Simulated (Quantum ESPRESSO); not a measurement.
**PIr2 under changes of volume**

One of the cells (14.131 Å³/atom); the others are scaled copies at fixed shape and fractional positions:

```
CELL_PARAMETERS angstrom
0.00000 2.76750 2.76750
2.76750 0.00000 2.76750
2.76750 2.76750 0.00000
ATOMIC_POSITIONS crystal
Ir 0.75000 0.75000 0.75000
Ir 0.25000 0.25000 0.25000
P 0.00000 0.00000 0.00000
```

* Program: Quantum ESPRESSO 7.5
* Functional: PBE
* Potentials or basis: SSSP 1.3 efficiency PBE
* Cutoff: 748 eV
* Density cutoff: 5987 eV
* k mesh: 8 × 8 × 8
* Occupations: fermi-dirac, width 0.05 eV
* Spin: no spin polarisation

| volume (Å³/atom) | energy over the lowest point (meV/atom) | pressure (GPa) |
| --- | --- | --- |
| 13.283 | 111.96 | 30.7 |
| 13.566 | 64.22 | 22.2 |
| 13.848 | 30.67 | 14.7 |
| 14.131 | 9.76 | 7.9 |
| 14.414 | 0.00 | 1.9 |
| 14.696 | ? | ? |
| 14.979 | 9.42 | -8.1 |

Task: What does the run at 14.696 Å³/atom give?

Result: Energy over the lowest point 0.27 meV/atom; pressure -3.4 GPa.

Worked out: A Birch-Murnaghan fit of order 3 (a polynomial in V^(-2/3)) to the other rows has its minimum at 14.55 Å³/atom with B0 = V·E''(V) = 276 GPa and B' = 5.0. It gives 0.26 meV/atom at 14.696 Å³/atom, against the run's 0.27, and -dE/dV = -2.8 GPa, against -3.4.

Energies are extrapolated to zero smearing.

Timing: 7 timed runs behind this (PBE single point; inputs of 3 atoms) needed 29 to 32 s of wall time each (median 31 s), on one thread of Arm Neoverse V2. Launch command: `OMP_NUM_THREADS=1 pw.x -in pw.in > pw.out`. The hosts were shared with other jobs.
